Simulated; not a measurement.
# Band structure of CsAu

```
CELL_PARAMETERS angstrom
4.28285 0.00000 0.00000
0.00000 4.28285 0.00000
0.00000 0.00000 4.28285
ATOMIC_POSITIONS crystal
Cs 0.00000 0.00000 0.00000
Au 0.50000 0.50000 0.50000
```

Atoms are numbered in the order listed.

The cell is the one relaxed in the Materials Project (mp-2667), not relaxed further here; entries there can be hypothetical.

Spin–orbit coupling is left out, though it moves levels of the heavy atoms by tenths of an eV or more.

Level of theory: DFT, LDA, all-electron LAPW, scalar-relativistic.

The runs use a Γ-centred 7×7×7 k mesh, Fermi–Dirac smearing of 0.02 eV, basis error target 1 meV/atom, no spin polarisation.

Points in fractions of the reciprocal vectors of this cell: Γ (0, 0, 0), X (0, 0.5, 0), M (0.5, 0.5, 0), R (0.5, 0.5, 0.5). The path joins them by straight lines in the order Γ–X–M–Γ–R–X–R–M; legs that retrace an earlier one aren't tabulated. Energies are in eV from the top of the valence band.

Problem. Metal or insulator at this level of theory?

Solution. An insulator or semiconductor: gap 0.91 eV, indirect from R (0.5, 0.5, 0.5) to X (0, 0.5, 0).

Problem. Tabulate bands 27 to 33, counted from the lowest band of the run, along the path.

Solution. 
```
k (1/Å)  point  band 27  band 28  band 29  band 30  band 31  band 32  band 33
   0.00      Γ    -2.39    -1.99    -1.99    -1.99     4.03     4.03     6.42
   0.18           -2.33    -1.99    -1.99    -1.98     3.91     4.03     5.89
   0.37           -2.13    -1.98    -1.98    -1.97     2.95     4.02     5.22
   0.55           -1.97    -1.97    -1.96    -1.41     1.65     4.01     4.69
   0.73      X    -1.97    -1.97    -1.96    -0.87     0.91     4.01     4.50
   0.92           -2.01    -1.99    -1.99    -0.93     1.21     4.22     4.34
   1.10           -2.06    -2.06    -1.93    -1.05     1.96     3.99     4.70
   1.28           -2.12    -2.12    -1.81    -1.11     2.87     3.66     4.80
   1.47      M    -2.15    -2.15    -1.77    -1.10     3.51     3.51     4.42
   1.73           -2.12    -2.07    -1.85    -1.15     2.72     3.64     4.96
   1.99           -2.07    -2.07    -1.96    -1.58     2.77     3.88     4.82
   2.25           -2.29    -2.01    -1.97    -1.96     3.89     4.01     4.96
   2.50      Γ    -2.39    -1.99    -1.99    -1.99     4.03     4.03     6.42
   2.82           -2.28    -2.01    -2.01    -1.92     4.02     4.02     4.42
   3.14           -2.09    -2.01    -2.01    -1.46     3.39     3.39     3.95
   3.46           -2.01    -1.86    -1.86    -0.80     2.16     2.16     3.41
   3.77      R    -1.97    -1.76    -1.76     0.00     1.61     1.61     1.61
   4.03           -1.97    -1.87    -1.80    -0.63     1.96     1.98     3.02
   4.29           -2.08    -1.98    -1.89    -1.00     2.26     2.86     5.27
   4.55           -2.06    -1.98    -1.97    -0.97     1.46     3.92     4.44
   4.81      X    -1.97    -1.97    -1.96    -0.87     0.91     4.01     4.50
   5.85      R    -1.97    -1.76    -1.76     0.00     1.61     1.61     1.61
   6.03           -2.00    -1.84    -1.76    -0.43     1.82     1.82     2.40
   6.22           -2.07    -2.07    -1.76    -0.87     2.40     2.40     3.91
   6.40           -2.13    -2.13    -1.77    -1.05     3.12     3.12     4.78
   6.58      M    -2.15    -2.15    -1.77    -1.10     3.51     3.51     4.42
```

Kohn–Sham gaps of semilocal functionals usually fall short of measured ones.

The run behind this (2 atoms in its input) needed 13 s (wall time) on one thread (processor not recorded). The program was a development build.
